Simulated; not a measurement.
## NaH3SO5: Electric field gradients

The cell is a structure deposited in the COD.

Space group Cc (No. 9); a = 7.7990, b = 7.7900, c = 8.0292 Å, β = 117.36°.

```
site  Wyckoff  site symmetry       x       y       z
  Na       4a              1  0.5188  0.9723  0.0006
  H3       4a              1  0.6790  0.1930  0.2740
  H5       4a              1  0.4540  0.2410  0.1540
  H7       4a              1  0.1450  0.9570  0.5080
   S       4a              1  0.5000  0.6210  0.2500
 O11       4a              1  0.8544  0.9904  0.1581
 O13       4a              1  0.5848  0.6770  0.1305
 O15       4a              1  0.1777  0.0364  0.4263
 O17       4a              1  0.4269  0.7583  0.3204
 O19       4a              1  0.5490  0.1611  0.2511
```

One atom of each set is listed; the run and its k-mesh use a cell of 20 atoms with edges of 5.51, 5.51, 8.03 Å.

Level of theory: DFT, PBE, plane waves and PAW, scalar-relativistic, 420 eV cutoff, Γ-centred 4×4×3 k-points, Fermi–Dirac smearing 0.02 eV.

C_Q = eQV_zz/h, which is 24.18 MHz for Q = 1 b and V_zz = 10²¹ V/m²; η = (V_xx − V_yy)/V_zz. ν_Q = 3|C_Q|/[2I(2I − 1)].

²³Na: I = 3/2, Q = 104.0 mb; H-2: I = 1, Q = 2.858 mb; 33S: I = 3/2, Q = -69.40 mb; 17O: I = 5/2, Q = -25.58 mb. Quadrupole moments are those of Pyykkö's year-2017 table.

**Question.** Give the quadrupolar parameters of the distinct sites.

**Answer.** 

```tsv
site	atoms	first shell	C_Q (MHz)	η	ν_Q (MHz)
Na	2	6 O at 2.33–2.48 Å	-1.54	0.86	0.772
H3	2	1 O at 0.98 Å; also 1 O at 1.86 Å	0.260	0.10	0.389
H5	2	1 O at 1.01 Å; also 1 O at 2.10 Å	0.216	0.13	0.325
H7	2	1 O at 1.02 Å; also 1 O at 1.64 Å	0.172	0.15	0.258
S	2	4 O at 1.44–1.60 Å	-9.46	0.13	4.73
O11	2	1 S at 1.45 Å; also 1 H at 2.10 Å, 1 Na at 2.33 Å	-7.69	0.17	1.15
O13	2	1 S at 1.46 Å; also 1 H at 1.64 Å, 1 Na at 2.48 Å	-7.99	0.17	1.20
O15	2	1 H at 1.02 Å, 1 S at 1.60 Å, angle 117°; also 1 Na at 2.45 Å	-9.53	0.80	1.43
O17	2	1 S at 1.44 Å; also 1 H at 1.86 Å, 1 Na at 2.46 Å	-7.52	0.02	1.13
O19	2	2 H at 0.98–1.01 Å, angle 109°; also 2 Na at 2.36–2.41 Å	8.99	0.92	1.35
```

At H3, H5 and H7 V_zz points along its bond to O (within 2°) in each case. At O11, O13 and O17 V_zz points along its bond to S (within 6°) in each case.

At this cell the principal stresses reach 5 GPa in size with PBE, which can matter for small gradients. The largest force is 1.7 eV/Å, so the atoms aren't at the calculated equilibrium and relaxing them would move these values. The lattice is static: at room temperature water may turn and average the couplings of its hydrogen.

A run of the calculation behind this (20 atoms in its input) took 30 s on one thread of Intel Xeon Platinum 8375C (Ice Lake). The command was `dft run input.yaml --threads 1 --pin off --max-ram 2560MiB --backend cpu --events-out ev --progress --plain --runs-dir out`. The host was shared, and the program was a development build.
